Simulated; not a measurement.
Li₃BrO: what symmetry allows forces and stress to be

```yaml
crystal:
  lattice:
    - [4.17788, 0.11016, 0.00000]
    - [0.11016, 4.27044, 0.00000]
    - [0.00000, 0.00000, 3.98080]
  atoms:
    - { symbol: Li, position: [0.50000, 0.00000, 0.02542] }
    - { symbol: Li, position: [0.00000, 0.50000, 0.99386] }
    - { symbol: Li, position: [0.00000, 0.00000, 0.48260] }
    - { symbol: Br, position: [0.50000, 0.50000, 0.49178] }
    - { symbol: O, position: [0.00000, 0.00000, 0.00633] }
```

Theory: DFT PBEsol, scalar-relativistic, plane waves, PAW.

Settings: cutoff 420 eV, Γ-centred mesh 6×6×6 on the computed 5-atom cell, Gaussian smearing of 0.02 eV; no spin polarisation.

This distorted cell has space group P2, with 2 operations.

Question: Without a calculation: in which directions can each atom feel a force?

Answer: A force must be left unchanged by every operation that keeps its atom in place, so it lies in the space that those operations leave fixed. Atoms that the group maps onto each other feel forces of one size.
```csv
atom,site symmetry,operations at the site,equivalent to atom,allowed force (Cartesian)
Li1,2,2,1,"along (0.00, 0.00, 1.00)"
Li2,2,2,2,"along (0.00, 0.00, 1.00)"
Li3,2,2,3,"along (0.00, 0.00, 1.00)"
Br4,2,2,4,"along (0.00, 0.00, 1.00)"
O5,2,2,5,"along (0.00, 0.00, 1.00)"
```

That leaves 5 independent force components of 15, tied by 1 condition that the forces sum to zero, so 4 remain. A relaxation in this cell that keeps the symmetry moves the atoms in these directions alone.

Question: And the stress tensor?

Answer: It must be invariant under the point group, which leaves 4 independent components: yz, xz vanish.

Question: Do the computed values obey this?

Answer: Yes. Forces (eV/Å):
```
Li1  0.000  0.000 -0.197
Li2  0.000  0.000  0.001
Li3  0.000  0.000  0.381
Br4  0.000  0.000  0.067
O5   0.000  0.000 -0.252
```

Stress (GPa, compression positive, xx yy zz yz xz xy): -5.96 -6.48 -3.91 0.00 0.00 -1.86. The program imposes the same operations on density, forces and stress, so this confirms the analysis and is no independent test of the calculation.

Run time: the PBEsol single point behind this (5 atoms in its input) needed 34 s (wall time) on one thread (processor not recorded). Launch command: `dft run input.yaml --threads 1 --pin off --max-ram 1331MiB --backend cpu --events-out ev --progress --plain --runs-dir out`. The program was a development build.
